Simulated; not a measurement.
Runs of the program on AlP. Symmetry: F-43m, No. 216, cubic system. Conventional cell: a = 5.451 Å, b = 5.451 Å, c = 5.451 Å, α = 90.00°, β = 90.00°, γ = 90.00°. Around P (site symmetry -43m) lie 4 Al at 2.36 Å. Al (site symmetry -43m) is surrounded by 4 P at 2.36 Å.

```csv
task,level,potentials or basis,spin,cell,k mesh,cutoff (eV),smearing,driver,delta,atoms under strain,points for each segment of the path,other keys,gap on the mesh (eV),pressure (GPa)
electrostatic potential,PBEsol0,PseudoDojo PBEsol stringent,off,volume scaled by 1.25,5 × 5 × 5,599,methfessel-paxton 0.025 eV,chain,-,-,-,-,2.97,-13.2
band structure,revPBE+D4,built-in PAW small core,off,as given,5 × 5 × 5,499,fermi-dirac 0.1 eV,chain,-,-,4,basis.ecutwfc = 36.7 Ry; hamiltonian.xc = revpbe,(a),-1.0
electrostatic potential,PBEsol0,PseudoDojo stringent (PBEsol files),off,volume scaled by 1.25,5 × 5 × 5,599,methfessel-paxton 0.025 eV,-,-,-,-,-,2.97,-13.2
ladder of functionals,BLYP,SPMS NC,"collinear, random start",cell strained at random at fixed volume,6 × 7 × 7,463,tetrahedron,chain,-,-,-,-,1.71,6.1
```

Fill in the values left out.

(a) 1.87.

Caveats: odd divisions of the mesh miss points on the zone boundary, where band edges often lie, so the gap on the mesh can be too wide (some runs); the potentials were made for another functional, which shifts forces and pressure (some runs); the thresholds are loose for stress (some runs); the k mesh misses the band edges, so the gap on the mesh is wider than the one along the path (some runs); with tetrahedron occupations forces and stress needn't match the slope of the energy (some runs); the starting moments weren't kept (some runs).

Cost: 4 timed runs behind this (inputs of 2 atoms) needed 1.6 to 9 s of wall time each, on 2 threads of Intel Xeon Platinum 8488C (Sapphire Rapids). The hosts were shared with other jobs. The program was a development build.
